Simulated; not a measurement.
**CdSe under changes of volume**

One of the cells (23.738 Å³/atom); the others are scaled copies at fixed shape and fractional positions:

```
CELL_PARAMETERS angstrom
0.00000 2.87396 2.87396
2.87396 0.00000 2.87396
2.87396 2.87396 0.00000
ATOMIC_POSITIONS crystal
Cd 0.00000 0.00000 0.00000
Se 0.50000 0.50000 0.50000
```

Measurements of this composition are mostly on another form, of space group No. 186.

| Property | Result |
| --- | --- |
| Program | unnamed code |
| Functional | r2SCAN |
| Potentials or basis | all-electron LAPW, scalar-relativistic |
| Cutoff | 218 eV (chosen from the basis error) |
| Basis error allowed | 0.001 eV/atom |
| k mesh | 8 × 8 × 8 |
| Occupations | fermi-dirac, width 0.05 eV |
| Spin | no spin polarisation |

| volume (Å³/atom) | energy over the lowest point (meV/atom) | pressure (GPa) |
| --- | --- | --- |
| 22.314 | ? | ? |
| 22.788 | 0.00 | 0.6 |
| 23.263 | 0.44 | -0.8 |
| 23.738 | 4.86 | -2.1 |
| 24.213 | 12.83 | -3.2 |
| 24.687 | 23.93 | -4.2 |
| 25.162 | 37.82 | -5.1 |

Q: What does the run at 22.314 Å³/atom give?

A: Energy over the lowest point 4.03 meV/atom; pressure 2.2 GPa.

Worked out: A Birch-Murnaghan fit of order 3 (a polynomial in V^(-2/3)) to the other rows has its minimum at 22.97 Å³/atom with B0 = V·E''(V) = 70 GPa and B' = 4.8. It gives 4.06 meV/atom at 22.314 Å³/atom, against the run's 4.03, and -dE/dV = 2.2 GPa, against 2.2.

Energies are extrapolated to zero smearing.

Time and hardware: 7 timed runs behind this (r2SCAN single point; inputs of 2 atoms) needed 10 to 11 s of wall time each (median 11 s), on one thread of Arm Neoverse V1. Launch command: `dft run input.yaml --threads 1 --pin off --max-ram 3072MiB --backend cpu --events-out ev --progress --plain --runs-dir out`. The hosts were shared, so the times are rough. The program was a development build.
